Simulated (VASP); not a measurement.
SrTiS3:

```xyz
10
Lattice="6.6224 0.0000 0.0000 -3.3112 5.7352 0.0000 0.0000 0.0000 5.8124" Properties=species:S:1:pos:R:3 pbc="T T T"
Sr    0.0000    3.8234    4.3593
Sr    3.3112    1.9117    1.4531
Ti    0.0000    0.0000    2.9062
Ti    0.0000    0.0000    0.0000
S    -1.6258    4.7621    1.4531
S     1.6258    4.7621    1.4531
S     0.0000    1.9461    1.4531
S     4.9370    0.9731    4.3593
S     1.6854    0.9731    4.3593
S     3.3112    3.7890    4.3593
```

The cell comes from a database or a generator and needn't be the stable form of this composition.

- Program: VASP 6.6.1
- Task: single point
- Functional: PBE
- Potentials or basis: VASP PAW PBE potentials, release 64 (Sr_sv, Ti_sv, S)
- Cutoff: 520 eV
- k mesh: 5 × 5 × 5
- Occupations: fermi-dirac, width 0.05 eV
- Spin: no spin polarisation

On this cell: pressure -0.2 GPa; largest force 0.012 eV/Å; band gap on the k mesh none (metal or under the smearing width).

The same run follows on a disturbed copy (atoms moved at random, drawn with an rms of 0.05 Å):

```
CELL_PARAMETERS angstrom
6.62239 0.00000 0.00000
-3.31119 5.73516 0.00000
0.00000 0.00000 5.81237
ATOMIC_POSITIONS crystal
Sr 0.34185 0.66815 0.75535
Sr 0.66115 0.32627 0.24857
Ti 0.00155 0.99720 0.50705
Ti 0.99280 0.00165 0.00593
S 0.16759 0.82441 0.24499
S 0.65721 0.81823 0.25285
S 0.15786 0.33357 0.26174
S 0.82952 0.17780 0.74968
S 0.33855 0.16131 0.75241
S 0.83691 0.66813 0.75904
```

Problem. What changes?

Solution. The energy (extrapolated to zero smearing) moves by +4.2 meV/atom; pressure -0.3 GPa; largest force 0.449 eV/Å; band gap on the k mesh none (metal or under the smearing width).

Forces in eV/Å, atoms in the order of the input:
```
Sr  -0.052  0.004 -0.012
Sr   0.010 -0.005 -0.002
Ti   0.188 -0.128 -0.058
Ti  -0.073  0.174  0.134
S   -0.174  0.261  0.170
S   -0.015 -0.017  0.058
S    0.072  0.073 -0.236
S    0.360 -0.206  0.066
S   -0.086  0.184  0.058
S   -0.231 -0.341 -0.178
```

Stress tensor (GPa, compression positive):
```
-0.53  0.51  0.17
 0.51  0.18 -0.21
 0.17 -0.21 -0.44
```

Of two timed runs behind this (PBE single point; inputs of 10 atoms), the shorter took 2.3 min of wall time and the longer 9.7 min, on one MPI rank of Intel Xeon 6975P-C (Granite Rapids). Launch command: `mpirun -np 1 vasp_std > vasp.out`. The hosts were shared with other jobs.
